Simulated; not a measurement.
**One structure type (Fm-3m), one member withheld**

Computed with DFT, LDA, all-electron LAPW, scalar-relativistic.

All cells have space group Fm-3m and are held fixed (conventional cell and sites). Prototypes and MP cells are computed structures that needn't be known or stable phases of these compounds. Gaps are the smallest over the k mesh and a high-symmetry path; Bader charges come from PAW runs of the same cells. Semilocal functionals give too small gaps and can close them; gaps under 0.4 eV may also close off the mesh.

No spin–orbit coupling, which matters for the heavy atoms here.

AgCl: a = 5.55 Å, b = 5.55 Å, c = 5.55 Å; Ag 4b (0.500 0.000 0.000), Cl 4a (0.000 0.000 0.000); 8×8×8 mesh, smearing 0.02 eV, COD 9011666, reported
CsCl: a = 7.02 Å, b = 7.02 Å, c = 7.02 Å; Cs 4a (0.000 0.000 0.000), Cl 4b (0.500 0.000 0.000); 6×6×6 mesh, smearing 0.02 eV, COD 9008620, reported
KCl: a = 6.31 Å, b = 6.31 Å, c = 6.31 Å; K 4a (0.000 0.000 0.000), Cl 4b (0.500 0.000 0.000); 7×7×7 mesh, smearing 0.03 eV, COD 9003114, measured

```
compound  P (GPa)  gap (eV)   Bader charges (e)
    CsCl     -1.7      4.48  Cs +0.83, Cl -0.83
     KCl     -2.1      4.71   K +0.82, Cl -0.82
```

Predict the row of AgCl (no spin polarisation).

P (GPa): -5.6, gap (eV): 0.62, Bader charges (e): Ag +0.53, Cl -0.53.

Run times: 6 timed runs behind this (inputs of 2 atoms) took 7 to 12 s of wall time each (median 11 s), on one thread of Arm Neoverse V1. Launch command: `dft run input.yaml --threads 1 --pin off --max-ram 3072MiB --backend cpu --events-out ev --progress --plain --runs-dir out`. The hosts were shared with other jobs. The program was a development build.
